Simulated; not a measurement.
The system is TiAs.

```
As Ti
1.0
     3.65000    0.00000    0.00000
    -1.82500    3.16099    0.00000
     0.00000    0.00000   12.30000
As Ti
4 4
Direct
  0.66667 0.33333 0.25000
  0.33333 0.66667 0.75000
  0.00000 0.00000 0.50000
  0.00000 0.00000 0.00000
  0.66667 0.33333 0.87500
  0.33333 0.66667 0.37500
  0.66667 0.33333 0.62500
  0.33333 0.66667 0.12500
```

Base run:

| Quantity | Value |
| --- | --- |
| Program | unnamed code |
| Functional | PBEsol |
| Potentials or basis | built-in PAW |
| Cutoff | 420 eV |
| Density cutoff | 1680 eV |
| k mesh | 8 × 8 × 3 |
| Occupations | fermi-dirac, width 0.05 eV |
| Spin | no spin polarisation |
| Hubbard terms | Ti d U = 2 eV |

Its results: band gap on the k mesh none (metal or under the smearing width); pressure -4.1 GPa; largest force 0.739 eV/Å.

Question: After a change of settings the same cell gave: band gap on the k mesh none (metal or under the smearing width); pressure -5.0 GPa; largest force 0.830 eV/Å. Which change was it?
A. hubbard terms from Ti d U = 2 eV to Ti d U = 6 eV
B. hubbard terms from Ti d U = 2 eV to Ti d U = 1 eV
C. functional from PBEsol to LDA; hubbard terms from Ti d U = 2 eV to none; hubbard projectors from ortho-atomic (the default) to none
D. hubbard terms from Ti d U = 2 eV to none; hubbard projectors from ortho-atomic (the default) to none

Answer: B.

Caveats: U without spin polarisation on a metal has little footing; the PAW data sets come from PBE, with cores solved anew for the run's functional, which leaves a small shift of forces and pressure; the U is typed as a test and isn't derived for this compound.

Not every run made on this cell is shown here.

Cost: 10 timed runs behind this (inputs of 8 atoms) took 10 to 37 s of wall time each (median 11 s), on 4 threads of Arm Neoverse V2 or Intel Xeon at 2.5 GHz (Skylake/Cascade Lake). For example: PBEsol+U band structure (7 runs), 10 to 15 s each; PBEsol band structure, 12 s; LDA band structure, 20 s. Launch command: `dft run input.yaml --threads 4 --pin off --max-ram 11264MiB --backend cpu --events-out ev --progress --plain --runs-dir out`. This isn't a like-for-like benchmark. The hosts were shared with other jobs. The program was a development build.
